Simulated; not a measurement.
# SrY2S4, one structure, two calculations

Cell: a Materials Project structure (computed, not necessarily an observed phase), atoms as given.

Space group I-42d (No. 122); a = 8.5481, c = 8.5261 Å.

| site | Wyckoff | site symmetry | x | y | z |
| --- | --- | --- | --- | --- | --- |
| Sr | 4b | -4.. | 0.5000 | 0.0000 | 0.2500 |
| Y | 8d | .2. | 0.1202 | 0.2500 | 0.1250 |
| S | 16e | 1 | 0.0725 | 0.1735 | 0.8156 |

One atom of each set is listed; the run and its k-mesh use a cell of 14 atoms with edges of 7.40, 7.40, 7.40 Å.

First run. Method: Kohn–Sham DFT, PBE, plane waves and PAW, scalar-relativistic, 420 eV cutoff, Γ-centred 5×5×5 k-points, Fermi–Dirac smearing 0.02 eV.

| site | V_zz (10²¹ V/m²) | η |
| --- | --- | --- |
| Sr | 3.25 | 0.00 |
| Y | 6.88 | 0.49 |
| S | 2.45 | 0.68 |

Second run. The same atoms and settings, except that the functional is r2SCAN and the cutoff is 500 eV.

Problem. What does the second run give?

Solution. 

| site | V_zz | η | change of V_zz |
| --- | --- | --- | --- |
| Sr | 3.49 | 0.00 | +0.24 |
| Y | 7.06 | 0.49 | +0.18 |
| S | 2.40 | 0.65 | -0.05 |

The largest change of V_zz is on Sr, from 3.25 to 3.49. In per cent, |V_zz| changes by +8 on Sr, +2 on Y, -2 on S (all sites that start above 0.5).

Without spin–orbit coupling (the program notes it for Sr and Y) the gradients can shift by some per cent, and by up to a factor of two, as the program warns.

Timing: of two timed runs behind this (inputs of 14 atoms), the shorter needed 52 s of wall time and the longer 99 s, on one thread of Intel Xeon Platinum 8259CL (Skylake/Cascade Lake). Launch command: `dft run input.yaml --threads 1 --pin off --max-ram 2560MiB --backend cpu --events-out ev --progress --plain --runs-dir out`. The hosts were shared, so the times are rough. The program was a development build.
